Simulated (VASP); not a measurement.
ZrMo2:

```
Zr Mo
1.0
     0.00000    3.79000    3.79000
     3.79000    0.00000    3.79000
     3.79000    3.79000    0.00000
Zr Mo
2 4
Direct
  0.00000 0.00000 0.00000
  0.25000 0.25000 0.25000
  0.62500 0.62500 0.62500
  0.12500 0.62500 0.62500
  0.62500 0.62500 0.12500
  0.62500 0.12500 0.62500
```

| Quantity | Value |
| --- | --- |
| Program | VASP 6.6.1 |
| Task | relaxation of cell and atoms |
| Functional | LDA |
| Potentials or basis | VASP PAW LDA potentials, release 64 (Zr_sv, Mo_sv) |
| Cutoff | 600 eV |
| k mesh | 7 × 7 × 7 |
| Occupations | fermi-dirac, width 0.1 eV |
| Spin | no spin polarisation |

At the start: pressure -6.9 GPa; volume 18.15 Å³/atom.

Task: Where does the relaxation end?

Result: Over 4 steps the energy falls by 13.9 meV/atom and the volume is 17.52 Å³/atom (-3.4 %); space group Fd-3m (No. 227, to 0.05 Å).

Step by step:
| step | energy change (eV) | largest force (eV/Å) | pressure (GPa) | volume (Å³) |
| --- | --- | --- | --- | --- |
| 1 | 0.0000 | 0.0000 | -6.92 | 108.88 |
| 2 | 0.3910 | 0.0000 | 19.95 | 96.99 |
| 3 | -0.0832 | 0.0000 | -0.23 | 105.24 |
| 4 | -0.0833 | 0.0000 | -0.01 | 105.14 |

Final structure:
```yaml
crystal:
  lattice:
    - [0.00000, 3.74605, 3.74605]
    - [3.74605, 0.00000, 3.74605]
    - [3.74605, 3.74605, 0.00000]
  atoms:
    - { symbol: Zr, position: [0.00000, 0.00000, 0.00000] }
    - { symbol: Zr, position: [0.25000, 0.25000, 0.25000] }
    - { symbol: Mo, position: [0.62500, 0.62500, 0.62500] }
    - { symbol: Mo, position: [0.12500, 0.62500, 0.62500] }
    - { symbol: Mo, position: [0.62500, 0.62500, 0.12500] }
    - { symbol: Mo, position: [0.62500, 0.12500, 0.62500] }
```

Timing: the LDA cell relaxation behind this (6 atoms in its input) took 21 min of wall time on one MPI rank of Intel Xeon 6975P-C (Granite Rapids). Launch command: `mpirun -np 1 vasp_std > vasp.out`. The host was shared, so the time is rough.
